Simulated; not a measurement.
The following input was run with an electronic-structure code.

```yaml
crystal:
  lattice:
    - [4.1358110132, 0.0, 0.0]
    - [-2.0679055066, 3.5817174027, 0.0]
    - [0.0, 0.0, 4.5045446927]
  atoms:
    - { symbol: Ca, position: [0.66666667, 0.33333333, 0.0] }
    - { symbol: Ga, position: [0.0, 0.0, 0.5] }
    - { symbol: Si, position: [0.33333333, 0.66666667, 0.5] }
basis:
  ecutwfc: 420
kpoints:
  mp_grid: { grid: [12, 12, 10] }
hamiltonian:
  xc: pbesol
scf:
  occupations: { method: gaussian, width: 0.1 }
output:
  forces: true
  stress: true
  eigenvalues: true
  populations: true
```

Launched with
```bash
dft run input.yaml --threads 1 --pin off --max-ram 1331MiB --backend cpu --events-out ev --progress --plain --runs-dir out
```

Method: DFT PBEsol, scalar-relativistic, plane waves, PAW.

Part of what the program printed, abridged:

```
Pseudopotentials: kind: paw
Pseudopotential: Ca, paw, valence charge 10, recommended cutoff 420 eV (normal)
Pseudopotential: Ga, paw, valence charge 13, recommended cutoff 420 eV (normal)
Pseudopotential: Si, paw, valence charge 4, recommended cutoff 420 eV (normal)
Functional definition: PBEsol
Crystal: 3 atoms, lattice volume = 66.727 Å³
Basis set: ecut = 420 eV, 1299 PW (Γ), exchange–correlation on 60×60×64 points (8 copies of the dense FFT grid, shifted against one another)
Bands: 18, of which v1, the nominal top of the filled ones, is band 14 counted from 1 (13 counted from 0)
Symmetry: 12 space group operations
Space group: P-6m2 (ITA 187), of the structure as read, at distance tolerance 4.1e-5 Å
k-points: 114 of 1440 (time reversal used)
Initial density: superposition of atomic densities (neutral atoms: chi_scale 0, normalization atom), corrected by the library's trained network
Initial wavefunctions: pseudopotential atomic-orbital guess
Functional: x = pbesol(κ = 0.804, μ = 0.12345679), c = pbesol(β = 0.046)
SCF iter   1: F=—  HF=-6159.866945 eV  |F-HF|=—  |Δ(HF+E_count)|=         —  Δρ=4.21e-3  dr2=2.51e-2  ethr=1.77e-3  ⟨swp⟩=6.8  Hψ=11748  notcnv=0
SCF iter   2: F=—  HF=-6159.862126 eV  |F-HF|=—  |Δ(HF+E_count)|=   4.82e-3  Δρ=2.43e-3  dr2=1.12e-2  ethr=9.31e-5  ⟨swp⟩=1.0  Hψ=2965  notcnv=0
SCF iter   3: F=—  HF=-6159.859259 eV  |F-HF|=—  |Δ(HF+E_count)|=   2.87e-3  Δρ=9.44e-4  dr2=8.10e-4  ethr=4.15e-5  ⟨swp⟩=2.3  Hψ=2739  notcnv=0  defer=3
SCF iter   4: F=—  HF=-6159.858735 eV  |F-HF|=—  |Δ(HF+E_count)|=   5.23e-4  Δρ=4.17e-4  dr2=1.67e-4  ethr=3.00e-6  ⟨swp⟩=2.0  Hψ=3087  notcnv=0  defer=3
SCF iter   5: F=—  HF=-6159.858699 eV  |F-HF|=—  |Δ(HF+E_count)|=   3.64e-5  Δρ=1.34e-4  dr2=4.01e-5  ethr=6.20e-7  ⟨swp⟩=2.0  Hψ=3080  notcnv=0  defer=3
SCF iter   6: F=—  HF=-6159.858686 eV  |F-HF|=—  |Δ(HF+E_count)|=   1.26e-5  Δρ=3.74e-5  dr2=2.25e-6  ethr=1.49e-7  ⟨swp⟩=2.0  Hψ=2438  notcnv=0  defer=3
SCF iter   7: F=—  HF=-6159.858686 eV  |F-HF|=—  |Δ(HF+E_count)|=   4.88e-7  Δρ=1.03e-5  dr2=1.32e-7  ethr=8.32e-9  ⟨swp⟩=2.0  Hψ=2511  notcnv=0  defer=3
SCF iter   8: F=-6159.858686 eV  HF=-6159.858686 eV  |F-HF|=3.29e-9  |Δ(HF+E_count)|=   1.53e-8  Δρ=2.45e-6  dr2=8.43e-9  ethr=3.70e-10  ⟨swp⟩=5.9  Hψ=8848  notcnv=0
SCF 1 converged in 8 iterations: F = -6159.858686 eV  dr2 = 8.43e-9
SCF converged after 8 iterations
Free energy (F): -6159.858686 eV
Harris-Foulkes:  -6159.858686 eV  (|F-HF|=3.29e-9)
Internal energy: -6159.851973 eV  (E = F + TS)
E sigma→0 (E₀):  -6159.855329 eV
Entropy (-TS):   -0.006713 eV (-2.238 meV/atom)
Fermi energy:    8.166641 eV
--- Per-component energies (eV) ---
  E_band       = -186.879926
  E_kinetic    = 433.622495
  E_local      = -2887.365578  (includes V_loc(G=0)·N_el)
  E_nonlocal   = 513.923065
  E_hartree    = 1251.675971
  E_xc         = -259.444618
  E_vxc        = -275.795063  (∫ρ·V_xc dr)
  E_paw        = -3282.836806  (= ΣΔE_a)
  E_vpaw       = -474.615775  (= ΣTr[D̂ρ^β])
  E_aug_tail   = -0.000150  (compensation charges beyond the density's cutoff)
  E_ewald      = -1930.439685
  E_core_change = 1.013333  (= ΣΔE_core)
  E_smearing   = -0.006713  (= −TS)
--- Forces (eV/Å), atoms counted from 1 ---
  atom   1  Ca     0.00000000     0.00000000     0.00000000
  atom   2  Ga     0.00000000     0.00000000     0.00000000
  atom   3  Si     0.00000000     0.00000000     0.00000000
--- Stress (GPa, compression-positive) ---
       -2.359371       0.000000       0.000000
        0.000000      -2.359371       0.000000
        0.000000       0.000000      -3.996270
  P = ⅓ Tr σ = -2.9050 GPa (-29.050 kbar)
--- Band table (eV; the first three rows and the last of 114) ---
  k-point 0: bands = ["-32.9196", "-14.0749", "-13.9728", "-13.9728", "-7.0167", "-7.0167", "-6.9867", "-6.9155", "-6.9155", "-2.5646", "6.0247", "6.8102", "6.8102", "8.0465", "8.4522", "10.6841", "10.6841", "11.6009"]
  k-point 1: bands = ["-32.9195", "-14.0780", "-13.9726", "-13.9726", "-7.0168", "-7.0168", "-6.9861", "-6.9155", "-6.9155", "-2.5236", "5.5610", "6.8478", "6.8478", "8.4891", "8.5533", "10.3759", "10.3759", "11.9402"]
  k-point 2: bands = ["-32.9193", "-14.0863", "-13.9721", "-13.9721", "-7.0172", "-7.0172", "-6.9845", "-6.9157", "-6.9157", "-2.4116", "4.7639", "6.9527", "6.9527", "8.6097", "9.4403", "9.9401", "9.9401", "11.5336"]
  k-point 113: bands = ["-32.9135", "-14.0862", "-14.0200", "-14.0188", "-7.0260", "-6.9901", "-6.9358", "-6.9247", "-6.9242", "0.3060", "0.9884", "3.9775", "6.1413", "6.7546", "10.2207", "11.8663", "11.9212", "12.2613"]
--- Löwdin populations: 3 sites ---
  site symbol q [e]
     0     Ca      8.2732
     1     Ga     13.8853
     2     Si      4.4878
  spilling = 0.013101 (of n_electrons = 27.000000)
```

The calculation finished and met its thresholds.

Timing: the PBEsol single point behind this (3 atoms in its input) took 32 s on one thread (processor not recorded). The program was a development build.
